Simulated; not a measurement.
**A film clamped to a substrate in RbH**

The calculation used DFT PBE, scalar-relativistic, plane waves, PAW. Settings: plane waves to 420 eV, k-mesh 8×8×8 (Γ-centred), Gaussian smearing 0.05 eV. No spin polarisation. Energies are free energies at this smearing, counted from the undisturbed cell; pressure is positive in compression.

Zero of the scan (as given, not relaxed at this level; it stands at 0.1 GPa):

```
CELL_PARAMETERS angstrom
0.00000 3.01850 3.01850
3.01850 0.00000 3.01850
3.01850 3.01850 0.00000
ATOMIC_POSITIONS crystal
Rb 0.00000 0.00000 0.00000
H 0.50000 0.50000 0.50000
```

The cell (2 atoms, V0 = 55.01 Å³) is strained by p along both x and y and by q along z, fractional coordinates fixed. τp = (1/V0) ∂E/∂p = (σxx + σyy)(1 + p)(1 + q) and τq = (1/V0) ∂E/∂q = σzz(1 + p)², with tension positive.

```csv
p,q,ΔE (meV/atom),τp (GPa),τq (GPa)
0.000,0.000,0.00,-0.16,-0.08
-0.015,0.000,1.61,-1.12,-0.23
0.015,0.000,0.69,0.67,0.07
0.000,-0.015,0.70,-0.31,-0.48
0.000,0.015,0.24,-0.01,0.26
```

Get the second derivatives of the energy density.

Central differences give A = ∂τp/∂p = 60 GPa (C11 + C22 + 2 C12), C = ∂τq/∂q = 24.9 GPa (C33) and the cross term B = ∂τq/∂p = 10.1 GPa (C13 + C23); ∂τp/∂q = 10.1 GPa must equal B, and any difference shows higher-order terms. The ions are clamped. In a cubic crystal C11 = C = 24.9, C12 = B/2 = 5.0 GPa and A should be 2(C11 + C12) = 60 GPa; the bulk modulus is (C11 + 2 C12)/3 = 11.7 GPa.

A film of this crystal grows with z along the normal on a substrate that imposes p. How does its thickness respond, and what does the misfit cost?

Count p and q from the stress-free cell. A free surface needs τq = 0, so q = −(B/C) p = -0.41 p. The energy density left is (A − B²/C) p²/2 = M p², with the biaxial modulus M = 27.9 GPa; a misfit of 1 % costs 0.48 meV/atom, against 0.51 meV/atom if the thickness were held.

At p = -0.030 the energies along q are 10.0 (q = -0.030), 7.4 (q = -0.015), 5.9 (q = 0.000), 5.4 (q = 0.015), 5.7 (q = 0.030) meV/atom.

Does the linear rule hold at this misfit?

A parabola through the lowest point and its neighbours has its minimum at q = 0.017, 5.4 meV/atom. With the stress left in the starting cell, τp0 and τq0, linear elasticity gives q = −(τq0 + Bp)/C = 0.015 and E = V0(τp0 p + τq0 q + Ap²/2 + Bpq + Cq²/2)/N = 4.9 meV/atom. The two agree within a tenth in energy.

Timing: 25 of the runs behind this (PBE single point; inputs of 2 atoms) took 0.78 to 1.4 s of wall time each (median 1.4 s), on one thread (processor not recorded). The program was a development build.
